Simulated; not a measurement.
Calculated with an electronic-structure code: MgSnB2O6, settings compared

The input file (plane waves):

```yaml
crystal:
  lattice:
    - [2.342238, 4.056873, 0.0]
    - [-2.342238, 4.056873, 0.0]
    - [-2.342238, 1.352288, 4.952855]
  atoms:
    - { symbol: Sn, position: [0.5, 0.0, 0.5] }
    - { symbol: B, position: [0.27, 0.46, 0.81] }
    - { symbol: B, position: [0.73, 0.54, 0.19] }
    - { symbol: O, position: [0.524, 0.243, 0.735] }
    - { symbol: O, position: [0.233, 0.789, 0.735] }
    - { symbol: O, position: [0.978, 0.498, 0.735] }
    - { symbol: O, position: [0.476, 0.757, 0.265] }
    - { symbol: O, position: [0.767, 0.211, 0.265] }
    - { symbol: O, position: [0.022, 0.502, 0.265] }
    - { symbol: Mg, position: [0.0, 0.0, 0.0] }
  symmetry: { tolerance: 0.0003 }
kpoints:
  mp_grid: { grid: [5, 5, 5], shift: [0, 0, 0] }
magnetization:
  spin_polarized: false
scf:
  occupations: { method: fermi_dirac, width: 0.0128 }
hamiltonian:
  pseudopotentials: { kind: paw }
  xc: pbe
basis:
  ecutwfc: 420
output:
  forces: true
  stress: true
  eigenvalues: true
  write_density: true
  write_potential: true
  elf: true
  volumetric_format: npy
```

Launch command:

```bash
dft run input.yaml --threads 1 --pin off --max-ram 2560MiB --backend cpu --events-out ev --progress --plain --runs-dir out
```

Origin of the cell: a database entry, scaled a little.

Output of this run (shortened):

```
Warning: crystal.lattice misses the space group found at crystal.symmetry.tolerance 3.0e-4 in a digit that the deck types, which is why this is a warning: making the lattice exact moves one o […]
Pseudopotentials: kind: paw
Pseudopotential: Sn, paw, valence charge 14, recommended cutoff 420 eV (normal), Sn.paw
Pseudopotential: B, paw, valence charge 3, recommended cutoff 420 eV (normal), B.paw
Pseudopotential: O, paw, valence charge 6, recommended cutoff 420 eV (normal), O.paw
Pseudopotential: Mg, paw, valence charge 10, recommended cutoff 420 eV (normal), Mg.paw
Functional definition: PBE
  exchange = pbe_x(kappa = kappa, mu = beta*pi^2/3)
  correlation = pbe_c(beta = beta)
Crystal: 10 atoms, lattice volume = 94.126 Å³
Basis set: ecut = 420 eV, 1865 PW (Γ), exchange–correlation on 64×64×80 points (8 copies of the dense FFT grid, shifted against one another)
Bands: 43, of which v1, the nominal top of the filled ones, is band 33 counted from 1 (32 counted from 0)
[… 11 lines left out …]
Initial density: superposition of atomic densities (neutral atoms: chi_scale 0, normalization atom), corrected by the library's trained network
Functional: x = pbe(κ = 0.804, μ = 0.219515), c = pbe(β = 0.066725)
SCF iter   1: F=—  HF=-11669.105007 eV  Δρ=1.82e-3  dr2=1.25e-3  defer=6
SCF iter   2: F=—  HF=-11669.107314 eV  Δρ=9.53e-4  dr2=2.38e-4  defer=83
SCF iter   3: F=—  HF=-11669.108499 eV  Δρ=2.61e-4  dr2=3.28e-5  defer=83
SCF iter   4: F=—  HF=-11669.108541 eV  Δρ=6.10e-5  dr2=2.51e-6  defer=83
SCF iter   5: F=—  HF=-11669.108544 eV  Δρ=2.95e-5  dr2=6.12e-7  defer=83
SCF iter   6: F=-11669.108544 eV  HF=-11669.108544 eV  Δρ=7.27e-6  dr2=4.10e-8
SCF 1 converged in 6 iterations: F = -11669.108544 eV  dr2 = 4.10e-8
SCF converged after 6 iterations
Free energy (F): -11669.108544 eV
Harris-Foulkes:  -11669.108544 eV  (|F-HF|=1.68e-8)
Internal energy: -11669.108544 eV  (E = F + TS)
E sigma→0 (E₀):  -11669.108544 eV
Fermi energy:    9.089072 eV
--- Per-component energies (eV) ---
  E_band       = -424.866153
  E_kinetic    = 1437.166273
  E_local      = -4279.374399  (includes V_loc(G=0)·N_el)
  E_nonlocal   = 381.415771
  E_hartree    = 1718.946020
  E_xc         = -918.132131
  E_vxc        = -775.219108  (∫ρ·V_xc dr)
  E_paw        = -5551.288722  (= ΣΔE_a)
  E_vpaw       = -626.764530  (= ΣTr[D̂ρ^β])
  E_aug_tail   = 0.015111  (compensation charges beyond the density's cutoff)
  E_ewald      = -4457.856467
  E_smearing   = -0.000000  (= −TS)
  Σ components = -11669.108544   (vs F -11669.108544, Δ=0.00e0)
--- Forces (eV/Å), atoms counted from 1 ---
  atom   1  Sn     0.000000     0.000000     0.000000
  atom   2  B     -0.000000     0.000001    -4.148813
  atom   3  B      0.000000    -0.000001     4.148813
  atom   4  O      4.474226    -0.095425     1.650402
  atom   5  O     -2.154473     3.922505     1.650403
  atom   6  O     -2.319753    -3.827081     1.650401
  atom   7  O     -4.474226     0.095425    -1.650402
  atom   8  O      2.154473    -3.922505    -1.650403
  atom   9  O      2.319753     3.827081    -1.650401
  atom  10  Mg    -0.000000    -0.000000     0.000000
  max |Σ_I F_I| component: 8.88e-16 eV/Å
--- Stress (GPa, compression-positive) ---
       26.689628       0.000003       0.000000
       -0.000003      26.689628       0.000009
       -0.000000       0.000009      -4.012418
  P = ⅓ Tr σ = 16.4556 GPa (164.556 kbar)
```

The same input was run again with these changes:

1. `hamiltonian.dispersion` default → d4; `kpoints.mp_grid.shift` [0, 0, 0] → [0.5, 0.5, 0.5]
2. `basis.xc_grid` default → 3
3. `scf.occupations.method` fermi_dirac → cold; `scf.occupations.width` 0.0128 → 0.05; `scf.convergence.dr2_threshold` default → 0.0001; `kpoints.mp_grid.grid` [5, 5, 5] → [3, 3, 3]
4. `scf.mixing` default → { algorithm: anderson, beta: 0.005, ndim: 1 }; `scf.max_iter` default → 60

```
 run        end  SCF iterations  P (GPa)  max force component (eV/Å)  gap on mesh (eV)  moment (μB)  ΔE(σ→0) (meV/atom)
base  converged               6    16.46                       4.474              2.98            –                   0
   1  converged               6    13.22                       4.486              3.13            –                   –
   2  converged               6    16.46                       4.474              2.98            –               -0.01
   3  converged               4    16.44                       4.474              3.02            –                0.19
   4  converged              36    16.46                       4.474              2.98            –                0.00
```

Energies are compared only where functional, datasets, charge and starting cell are the same.

Caveats of the base run: the database entry stands far from equilibrium and may be faulty.

Run 1: the k mesh keeps only part of the crystal's symmetry.
Run 3: the SCF threshold is loose for forces.

Time of the base run: 12 s on 1 thread of AMD EPYC 7R43 64-Core Processor (Zen 3), with other jobs on the host, peak memory 0.44 GiB, from the program's own first density.
